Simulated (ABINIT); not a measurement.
**ZrO2 and the effect of the functional**

```yaml
crystal:
  lattice:
    - [5.26000, 0.00000, 0.00000]
    - [0.00000, 5.06800, 0.00000]
    - [0.00000, 0.00000, 5.07700]
  atoms:
    - { symbol: Zr, position: [0.53000, 0.73300, 0.25000] }
    - { symbol: Zr, position: [0.47000, 0.26700, 0.75000] }
    - { symbol: Zr, position: [0.03000, 0.26700, 0.25000] }
    - { symbol: Zr, position: [0.97000, 0.73300, 0.75000] }
    - { symbol: O, position: [0.72900, 0.46300, 0.50000] }
    - { symbol: O, position: [0.27100, 0.53700, 0.00000] }
    - { symbol: O, position: [0.22900, 0.53700, 0.50000] }
    - { symbol: O, position: [0.77100, 0.46300, 0.00000] }
    - { symbol: O, position: [0.86100, 0.93200, 0.39400] }
    - { symbol: O, position: [0.13900, 0.06800, 0.89400] }
    - { symbol: O, position: [0.36100, 0.06800, 0.39400] }
    - { symbol: O, position: [0.63900, 0.93200, 0.89400] }
```

Measurements of this composition are mostly on another form, of space group No. 14.

Kept alike: task band structure; k mesh 3 × 3 × 3; occupations fermi-dirac, width 0.05 eV; no spin polarisation. Program: ABINIT, potentials by row: JTH PAW LDA v2.0 (LDA); JTH PAW PBE v2.0 (PBE, PBEsol on files made for PBE), cutoff 626 eV. The mesh is that of the run's cell of 12 atoms. No spin-orbit coupling.

| run | band gap (eV) | pressure (GPa) |
| --- | --- | --- |
| A | 3.874 | 5.52 |
| B | 3.814 | -1.43 |
| C | 3.774 | -6.98 |

Pressure is positive in compression; the values hold the error of the finite cutoff, so their zero can differ a little from the energy's minimum. Runs of this series that gave no sound value for these columns are left out. Gaps are the smaller of the mesh's and the band path's. Potentials were made for LDA (LDA); PBE (PBE, PBEsol).

Task: The runs differ in the functional (and the potentials named above) alone: LDA; PBE; PBEsol. Which run is which?

Result: Run A is PBE; run B is PBEsol; run C is LDA. The band gap runs from 3.774 (LDA) to 3.874 eV (PBE). From PBE: LDA -0.100; PBEsol -0.060. The pressure runs from -6.98 (LDA) to 5.52 GPa (PBE). From PBE: LDA -12.50; PBEsol -6.95.

The pressures separate the functionals far more clearly than the gaps do. In the same cell, PBE pushes towards expansion and LDA towards contraction, while PBEsol lies closest to balance at -1.43 GPa, with a slight tendency to contract. This order probably reflects the strength of the gradient correction to exchange, which favours inhomogeneous densities and so weakens the binding, more in PBE than in PBEsol. Near-balance in this cell does not in itself make PBEsol the most accurate choice.

The gap separates mainly O 2p valence states from empty Zr 4d states, and all three functionals place it within a narrow range. Since the geometry is fixed, that spread contains no contribution from differing bond lengths. All three values are well below what is expected of zirconia, a wide-gap insulator, because semilocal Kohn–Sham gaps lack the derivative discontinuity. The order of the gaps need not survive relaxation, as each functional would then settle at its own volume and internal coordinates.

Wall time of the runs with 12 atoms in the input: LDA band structure, 11 min; PBE band structure, 12 min; PBEsol band structure, 12 min. They ran on one thread of Arm Neoverse V1. Launch command: `abinit run.abi > log 2>&1`. Each time covers all that its run computed. The hosts were shared with other jobs.
